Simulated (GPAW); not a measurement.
# TlF (I4/mmm) in GPAW: convergence with k mesh

Aim: find how far k mesh must go before the results for TlF settle, at PBE. This setting moves, with any that are tied to it; all else stays.

All numbers are computed with GPAW 26.7.0; they aren't measurements. Logs are shortened: lines on timing, memory, paths and dates and some standing lists are left out, and cuts for length are marked. The log counts tension as positive stress, the text compression.

**1. Starting point**

The structure is tetragonal, space group I4/mmm (No. 139). The conventional cell has a = 3.804 Å, b = 3.804 Å, c = 6.120 Å, α = 90.00°, β = 90.00°, γ = 90.00°. Around Tl (site symmetry 4/mmm) lie 6 F at 2.69 to 3.06 Å. F (site symmetry 4/mmm) has 6 Tl at 2.69 to 3.06 Å as nearest neighbours.

**2. With k mesh 2 × 2 × 2**

Input file run.py:

```python
from ase import Atoms
from ase.dft.bandgap import bandgap
from ase.io import write
from ase.units import GPa
from gpaw import GPAW, PW

atoms = Atoms(['Tl', 'F'],
              cell=[[-1.902, 1.902, 3.06],
                    [1.902, -1.902, 3.06],
                    [1.902, 1.902, -3.06]],
              scaled_positions=[[0.0, 0.0, 0.0],
                                [0.5, 0.5, 0.0]],
              pbc=True)

calc = GPAW(mode=PW(800),
            xc='PBE',
            kpts={'size': (2, 2, 2), 'gamma': True},
            occupations={'name': 'fermi-dirac', 'width': 0.05},
            nbands=19,
            convergence={'density': 1e-05, 'energy': 1e-05},
            maxiter=100,
            txt='gpaw.txt')
atoms.calc = calc
energy = atoms.get_potential_energy()
forces = atoms.get_forces()
stress = atoms.get_stress()
calc.write('gs.gpw')
write('result.traj', atoms)
print(f'Energy: {energy:.6f} eV')
print('Forces (eV/A):')
print(forces.round(4))
print('Stress (GPa):', (stress / GPa).round(3))
print('Fermi level:', round(calc.get_fermi_level(), 4), 'eV')
print(f'Gap: {bandgap(calc)[0]:.4f} eV, direct: {bandgap(calc, direct=True)[0]:.4f} eV')
```

Potentials or basis: GPAW PAW data sets (gpaw-data 1.2.1), pw.

On the command line:

```sh
$ OMP_NUM_THREADS=1 python run.py
```

It took 6.1 s on 1 thread of Arm Neoverse V1, shared host; peak memory 0.15 GiB.

What came out:

* Free energy: -7.3381 eV
* Pressure: 4.6 GPa
* Band gap on the k mesh: 1.94 eV, direct

**3. With k mesh 3 × 3 × 3**

run.py, as its differences from that of step 2:

```diff
@@ -16,3 +16,3 @@
             xc='PBE',
-            kpts={'size': (2, 2, 2), 'gamma': True},
+            kpts={'size': (3, 3, 3), 'gamma': True},
             occupations={'name': 'fermi-dirac', 'width': 0.05},
```

Potentials or basis: GPAW PAW data sets (gpaw-data 1.2.1), pw.

On the command line:

```sh
$ OMP_NUM_THREADS=1 python run.py
```

Wall time 7.8 s (1 thread of Arm Neoverse V1, shared host); peak memory 0.15 GiB.

Results:

| Quantity | Value |
| --- | --- |
| Free energy | -7.6353 eV |
| Pressure | 1.4 GPa |
| Band gap on the k mesh | 4.21 eV, indirect (least direct gap 4.30 eV) |

**4. With k mesh 4 × 4 × 4**

run.py, as its differences from that of step 3:

```diff
@@ -16,3 +16,3 @@
             xc='PBE',
-            kpts={'size': (3, 3, 3), 'gamma': True},
+            kpts={'size': (4, 4, 4), 'gamma': True},
             occupations={'name': 'fermi-dirac', 'width': 0.05},
```

On the command line:

```sh
$ OMP_NUM_THREADS=1 python run.py
```

Run time: 14 s. Hardware: 1 thread of Arm Neoverse V1, shared host; peak memory 0.16 GiB.

Results:

- Free energy: -7.6023 eV
- Pressure: 1.7 GPa
- Band gap on the k mesh: 1.98 eV, direct

**5. With k mesh 5 × 5 × 5**

run.py, as its differences from that of step 4:

```diff
@@ -16,3 +16,3 @@
             xc='PBE',
-            kpts={'size': (4, 4, 4), 'gamma': True},
+            kpts={'size': (5, 5, 5), 'gamma': True},
             occupations={'name': 'fermi-dirac', 'width': 0.05},
```

On the command line:

```sh
$ OMP_NUM_THREADS=1 python run.py
```

It took 18 s on 1 thread of Arm Neoverse V1, shared host; peak memory 0.16 GiB.

Results (log left out):

| Property | Result |
| --- | --- |
| Free energy | -7.6088 eV |
| Pressure | 1.6 GPa |
| Band gap on the k mesh | 2.94 eV, indirect (least direct gap 2.98 eV) |

**6. With k mesh 6 × 6 × 6**

run.py, as its differences from that of step 5:

```diff
@@ -16,3 +16,3 @@
             xc='PBE',
-            kpts={'size': (5, 5, 5), 'gamma': True},
+            kpts={'size': (6, 6, 6), 'gamma': True},
             occupations={'name': 'fermi-dirac', 'width': 0.05},
```

Potentials or basis: GPAW PAW data sets (gpaw-data 1.2.1), pw.

On the command line:

```sh
$ OMP_NUM_THREADS=1 python run.py
```

Wall time 28 s (1 thread of Arm Neoverse V1, shared host); peak memory 0.18 GiB.

The run converged. Its results:

| Quantity | Value |
| --- | --- |
| Free energy | -7.6079 eV |
| Pressure | 1.7 GPa |
| Band gap on the k mesh | 1.98 eV, direct |

**7. With k mesh 8 × 8 × 8**

run.py, as its differences from that of step 6:

```diff
@@ -16,3 +16,3 @@
             xc='PBE',
-            kpts={'size': (6, 6, 6), 'gamma': True},
+            kpts={'size': (8, 8, 8), 'gamma': True},
             occupations={'name': 'fermi-dirac', 'width': 0.05},
```

On the command line:

```sh
$ OMP_NUM_THREADS=1 python run.py
```

Run time: 53 s. Hardware: 1 thread of Arm Neoverse V1, shared host; peak memory 0.21 GiB.

It converged, with:

```yaml
Free_energy: -7.6081 eV
Pressure: 1.7 GPa
Band_gap_on_the_k_mesh: 1.98 eV, direct
```

**8. With k mesh 9 × 9 × 9**

run.py, as its differences from that of step 7:

```diff
@@ -16,3 +16,3 @@
             xc='PBE',
-            kpts={'size': (8, 8, 8), 'gamma': True},
+            kpts={'size': (9, 9, 9), 'gamma': True},
             occupations={'name': 'fermi-dirac', 'width': 0.05},
```

On the command line:

```sh
$ OMP_NUM_THREADS=1 python run.py
```

Wall time 68 s (1 thread of Arm Neoverse V1, shared host); peak memory 0.23 GiB.

Results (log left out):

```yaml
Free_energy: -7.6081 eV
Pressure: 1.7 GPa
Band_gap_on_the_k_mesh: 2.31 eV, direct
```

**9. With k mesh 11 × 11 × 11**

run.py, as its differences from that of step 8:

```diff
@@ -16,3 +16,3 @@
             xc='PBE',
-            kpts={'size': (9, 9, 9), 'gamma': True},
+            kpts={'size': (11, 11, 11), 'gamma': True},
             occupations={'name': 'fermi-dirac', 'width': 0.05},
```

Potentials or basis: GPAW PAW data sets (gpaw-data 1.2.1), pw.

On the command line:

```sh
$ OMP_NUM_THREADS=1 python run.py
```

Run time: 1.9 min. Hardware: 1 thread of Arm Neoverse V1, shared host; peak memory 0.29 GiB.

The run converged. Its results:

```
Free energy            : -7.6081 eV
Pressure               : 1.7 GPa
Band gap on the k mesh : 2.21 eV, direct
```

**10. With k mesh 13 × 13 × 13**

run.py, as its differences from that of step 9:

```diff
@@ -16,3 +16,3 @@
             xc='PBE',
-            kpts={'size': (11, 11, 11), 'gamma': True},
+            kpts={'size': (13, 13, 13), 'gamma': True},
             occupations={'name': 'fermi-dirac', 'width': 0.05},
```

Potentials or basis: GPAW PAW data sets (gpaw-data 1.2.1), pw.

On the command line:

```sh
$ OMP_NUM_THREADS=1 python run.py
```

gpaw.txt:

```text
__  _  _
 | _ |_)|_||  |
 |__||  | ||/\| - 26.7.0

Input parameters:
  mode=PW(ecut=800.0),
  convergence={'density': 1e-05, 'energy': 1e-05},
  kpts=MonkhorstPack(size=(13, 13, 13), gamma=True),
  maxiter=100,
  nbands=19,
  occupations=Occupations(name='fermi-dirac', width=0.05),
  xc=XC(name='PBE')

Diagonalizing LCAO Hamiltonian
Converting LCAO to pw mode

       F

       Tl

Atoms  # Å, Bohr magnetons
|   | symbol |        x |        y |        z |    initial magnetic moments |
|---|--------|----------|----------|----------|-----------------------------|
| 0 |     Tl | 0.000000 | 0.000000 | 0.000000 | ( 0.0000,  0.0000,  0.0000) |
| 1 |      F | 0.000000 | 0.000000 | 3.060000 | ( 0.0000,  0.0000,  0.0000) |

Unit cell  # Å
| periodic |         x |         y |         z |  lengths |     angles |
|----------|-----------|-----------|-----------|----------|------------|
|      yes | -1.902000 |  1.902000 |  3.060000 | 4.074163 | 124.340705 |
|      yes |  1.902000 | -1.902000 |  3.060000 | 4.074163 | 124.340705 |
|      yes |  1.902000 |  1.902000 | -3.060000 | 4.074163 |  82.632932 |

Number of symmetries: 16
Symmetry operations  # r_c * U_cc + t_c -> r_c
|    | kind |            matrix            |
|----|------|------------------------------|
|  0 |  σ   |  1, 1, 1,  0, 0,-1,  0,-1, 0 |
|  1 |  C4  |  1, 1, 1,  0, 0,-1, -1, 0, 0 |
|  2 |  E   |  1, 0, 0,  0, 1, 0,  0, 0, 1 |
|  3 |  σ   |  1, 0, 0,  0, 1, 0, -1,-1,-1 |
|  4 |  σ   |  0, 1, 0,  1, 0, 0,  0, 0, 1 |
|  5 |  C2  |  0, 1, 0,  1, 0, 0, -1,-1,-1 |
|  6 |  C2  |  0, 0, 1, -1,-1,-1,  1, 0, 0 |
|  7 |  S4  |  0, 0, 1, -1,-1,-1,  0, 1, 0 |
|  8 |  C4  |  0, 0,-1,  1, 1, 1,  0,-1, 0 |
|  9 |  σ   |  0, 0,-1,  1, 1, 1, -1, 0, 0 |
| 10 |  σ   |  0,-1, 0, -1, 0, 0,  1, 1, 1 |
| 11 |  C2  |  0,-1, 0, -1, 0, 0,  0, 0,-1 |
| 12 |  C2  | -1, 0, 0,  0,-1, 0,  1, 1, 1 |
| 13 |  i   | -1, 0, 0,  0,-1, 0,  0, 0,-1 |
| 14 |  S4  | -1,-1,-1,  0, 0, 1,  1, 0, 0 |
| 15 |  C2  | -1,-1,-1,  0, 0, 1,  0, 1, 0 |

BZ-sampling:
  Number of BZ points: 2197
  Number of IBZ points: 196

  Monkhorst-Pack size: [13, 13, 13]
  Monkhorst-Pack shift: [0, 0, 0]

K-points  # in reciprocal-cell coordinates
|     |                                coordinates |     weight |
|-----|--------------------------------------------|------------|
|   0 | (  0.00000000,   0.00000000,   0.00000000) | 0.00045517 |
|   1 | (  0.07692308,  -0.07692308,   0.00000000) | 0.00182066 |
|   2 | (  0.07692308,  -0.07692308,   0.07692308) | 0.00182066 |
|   3 | (  0.07692308,   0.00000000,   0.00000000) | 0.00364133 |
|   4 | (  0.07692308,   0.07692308,  -0.07692308) | 0.00091033 |
|   5 | (  0.15384615,  -0.15384615,   0.00000000) | 0.00182066 |
|   6 | (  0.15384615,  -0.15384615,   0.07692308) | 0.00364133 |
|   7 | (  0.15384615,  -0.15384615,   0.15384615) | 0.00182066 |
|   8 | (  0.15384615,  -0.07692308,   0.00000000) | 0.00728266 |
|   9 | (  0.15384615,  -0.07692308,   0.07692308) | 0.00364133 |
| ... |                                            |            |
| 195 | (  0.46153846,   0.46153846,   0.46153846) | 0.00364133 |

Plane wave coefficients: 2319
Cutoff: 800.0 eV

Spin-components: 1 (collinear spins)
Bands:           19
Projectors:      11
Spin-degeneracy: 2
Datatype:        complex128

Parallelization:
  kpt:    1
  domain: 1
  band:   1

Density:
  Valence electrons: 20.0
  Components: 1
  Grid points: [27 27 27]
  Charge: 0.0  # |e|

Potential:
  Grid points: [27 27 27]

species:
  Tl:
    name:    Thallium
    Z:       81.0
    valence: 13
    core:    68
    charge:  0.0  # [|e|]
    compensation charges:
      type: gauss
      rc: 0.38  # [Å]
      lmax: 2
    cutoffs:
      filter: 2.11  # [Å]
      core: 2.55  # [Å]
    projectors
    | kind |    occ | energy [eV] | rcut [Å] |
    |------|--------|-------------|----------|
    |   6s |  2.000 |      -9.493 |    1.212 |
    |   6p |  1.000 |      -2.379 |    1.270 |
    |   5d | 10.000 |     -15.517 |    1.191 |
    |    s |        |      17.718 |    1.212 |
    |    p |        |      24.832 |    1.270 |
    |    d |        |      11.695 |    1.191 |

    Using partial waves for Tl as LCAO basis

  F:
    name:    Fluorine
    Z:       9.0
    valence: 7
    core:    2
    charge:  0.0  # [|e|]
    compensation charges:
      type: gauss
      rc: 0.20  # [Å]
      lmax: 2
    cutoffs:
      filter: 1.14  # [Å]
      core: 0.74  # [Å]
    projectors
    | kind |    occ | energy [eV] | rcut [Å] |
    |------|--------|-------------|----------|
    |   2s |  2.000 |     -29.898 |    0.635 |
    |   2p |  5.000 |     -11.110 |    0.635 |
    |    s |        |      -2.687 |    0.635 |
    |    p |        |      16.102 |    0.635 |
    |    d |        |       0.000 |    0.635 |

    Using partial waves for F as LCAO basis

Reference energy: -552759.061057  # eV

eigensolver:
  PPCG
  Converge bands: occupied
  niter=2

density mixing:
  MSR1-Mixer
  Pratt-step length: 0.05
  Maximum mixing coefficient: 0.75
  Old densities: 10
  SVD Regularization: 0.005
  Good broyden scale: 1.0
  Trust region scale: 1.0
  Backstep threshold: 4.0
  History deletion threshold: 6.0
  Fourier metric: weight=20.0, sigma=0.015

occupation numbers:
  Fermi-Dirac:
    width: 0.0500  # eV

poisson solver:
  ecut: 6400.0  # eV

xc functional:
  name: PBE with 2 nearest neighbor stencil

convergence criteria:
- Maximum integral of absolute [dens]ity change: 1e-05 electrons / valence electron
- Maximum [total energy] change in last 3 cyles: 1e-05 eV / valence electron
- Maximum integral of absolute [eigenst]ate change: 4e-08 eV^2 / valence electron
maximum number of iterations: 100

SCF iterations
|iter     | |      energy | eigst |  dens |
|---------|-|-------------|-------|-------|
|iter:   1| |   -8.684766 | -0.72 |       |
|iter:   2| |   -8.389838 | -2.29 | -1.19 |
|iter:   3| |   -7.631897 | -0.88 | -1.24 |
|iter:   4| |   -7.612880 | -2.57 | -1.62 |
|iter:   5| |   -7.608121 | -3.26 | -1.87 |
|iter:   6| |   -7.608003 | -4.64 | -2.75 |
|iter:   7| |   -7.608075c| -5.18 | -3.08 |
|iter:   8| |   -7.608071c| -6.29 | -3.85 |
|iter:   9| |   -7.608071c| -8.28c| -4.70 |
|iter:  10| |   -7.608071c| -8.03c| -5.09c|

Converged in 10 steps
Energy contributions relative to reference atoms: (reference = -552759.061057)

Energy contributions:
  Kinetic:          17.107378
  Coulomb:         -16.941699
  Zero:              0.103286
  External:          0.000000
  Xc:               -7.877036
  Entropy:          -0.000000
  Spinorbit:         0.000000
  ----------------------------
  Free energy:      -7.608071
  Extrapolated:     -7.608071

dipole moment: (-13.564952, -13.564952, -3.515577)  # |e|*Ang

Fermi level: 3.901
Eigenvalues  # (at kpt = [0.000, 0.000, 0.000])
| band index |      eig [eV] | occ [0-2] |
|------------|---------------|-----------|
|          0 |       -18.134 |     2.000 |
|        ... |               |           |
|          2 |        -6.529 |     2.000 |
|          3 |        -6.529 |     2.000 |
|          4 |        -6.513 |     2.000 |
|          5 |        -6.357 |     2.000 |
|          6 |        -1.857 |     2.000 |
|          7 |         0.276 |     2.000 |
[... 9 lines left out ...]
|         17 |        16.251 |     0.000 |
|         18 |        20.169 |     0.000 |

Gap: 2.146 eV
Transition (v -> c):
  (s=0, k=145, n=9, [0.46, -0.08, 0.08]) -> (s=0, k=145, n=10, [0.46, -0.08, 0.08])
No difference between direct/indirect transitions

Forces  # eV/Ang
|       x |        y |       z |
|---------|----------|---------|
| 0.00000 | -0.00000 | 0.00000 |  # Tl   0
| 0.00000 |  0.00000 | 0.00000 |  # F    1

Stress tensor  # eV/Ang^3
|         x |         y |        z |
|-----------|-----------|----------|
| -0.019153 |  0.000000 | 0.000000 |
|  0.000000 | -0.019153 | 0.000000 |
|  0.000000 |  0.000000 | 0.007401 |

# Writing to gs.gpw (mode='')
```

stdout:

```text
Energy: -7.608071 eV
Forces (eV/A):
[[ 0. -0.  0.]
 [ 0.  0.  0.]]
Stress (GPa): [-3.069 -3.069  1.186  0.     0.     0.   ]
Fermi level: 3.9012 eV
Gap: 2.1459 eV, direct: 2.1459 eV
```

Run time: 2.9 min. Hardware: 1 thread of Arm Neoverse V1, shared host; peak memory 0.38 GiB.

Results:

```yaml
Free_energy: -7.6081 eV
Pressure: 1.7 GPa
Band_gap_on_the_k_mesh: 2.15 eV, direct
```

**11. Result**

| k mesh | energy less the tightest run, at zero smearing (meV/atom) | pressure (GPa) | gap on the mesh (eV) | SCF cycles | CPU time (s) | peak memory (GiB) |
| --- | --- | --- | --- | --- | --- | --- |
| 2 × 2 × 2 | 135.00 | 4.57 | 1.943 | 10 | 6.1 | 0.15 |
| 3 × 3 × 3 | -13.60 | 1.35 | 4.206 | 10 | 7.8 | 0.15 |
| 4 × 4 × 4 | 2.86 | 1.74 | 1.979 | 10 | 14 | 0.16 |
| 5 × 5 × 5 | -0.39 | 1.64 | 2.941 | 10 | 18 | 0.16 |
| 6 × 6 × 6 | 0.07 | 1.65 | 1.984 | 10 | 28 | 0.18 |
| 8 × 8 × 8 | -0.01 | 1.65 | 1.985 | 10 | 53 | 0.21 |
| 9 × 9 × 9 | 0.00 | 1.65 | 2.314 | 10 | 68 | 0.23 |
| 11 × 11 × 11 | -0.01 | 1.65 | 2.208 | 10 | 110 | 0.29 |
| 13 × 13 × 13 | 0.00 | 1.65 | 2.146 | 10 | 170 | 0.38 |

Against the tightest run, the energy stays within 1 meV/atom from 5 × 5 × 5 on; the pressure stays within 0.1 GPa from 4 × 4 × 4 on. Not settled before the last step: the gap on the mesh (to 0.01 eV). Meshes of other sizes hit other points, so gaps and Fermi surfaces needn't settle smoothly. The tightest run that finished is the yardstick and may itself not be fully converged.

Caveats: spin-orbit coupling is left out, which as a rule narrows the gap of such compounds by several tenths of an eV; an odd mesh through Γ misses points on the zone boundary, where band edges often lie.
